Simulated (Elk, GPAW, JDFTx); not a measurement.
**CaO: 3 runs at one level of theory**

```xyz
2
Lattice="0.0000 2.4036 2.4036 2.4036 0.0000 2.4036 2.4036 2.4036 0.0000" Properties=species:S:1:pos:R:3 pbc="T T T"
Ca    0.0000    0.0000    0.0000
O     2.4036    2.4036    2.4036
```

The cell is a database's computed one, not the measured one.

Alike in all runs: task single point; functional PBE; k mesh 10 × 10 × 10; occupations fermi-dirac, width 0.05 eV; no spin polarisation; no spin-orbit coupling. Pressure is positive in compression and, in plane waves, holds the error of the finite cutoff.

| program and potentials | plane-wave cutoff (eV) | notes | band gap (eV) | pressure (GPa) |
| --- | --- | --- | --- | --- |
| JDFTx, PseudoDojo-SR-PBE-0.5-standard | 1143 | - | 3.66 | 1.29 |
| GPAW, GPAW PAW data sets (gpaw-data 1.2.1) | 800 | - | 3.69 | 2.16 |
| Elk, all-electron APW+lo | - | - | 3.66 | - |

The band gap spans 3.66 (JDFTx, PseudoDojo-SR-PBE-0.5-standard) to 3.69 eV (GPAW, GPAW PAW data sets (gpaw-data 1.2.1)), with all-electron results at 3.66. The pressure spans 1.29 (JDFTx, PseudoDojo-SR-PBE-0.5-standard) to 2.16 GPa (GPAW, GPAW PAW data sets (gpaw-data 1.2.1)). The gap is indirect and read on the mesh alone.

The functional is the same throughout but for its coding, so the spread measures potentials, basis and numerics; runs on potential files found faulty are left out.

Wall times with 2 atoms in the input: PBE single point in GPAW, 25 s on one thread of AMD EPYC 7R43 (Zen 3). The hosts were shared, so the times are rough.
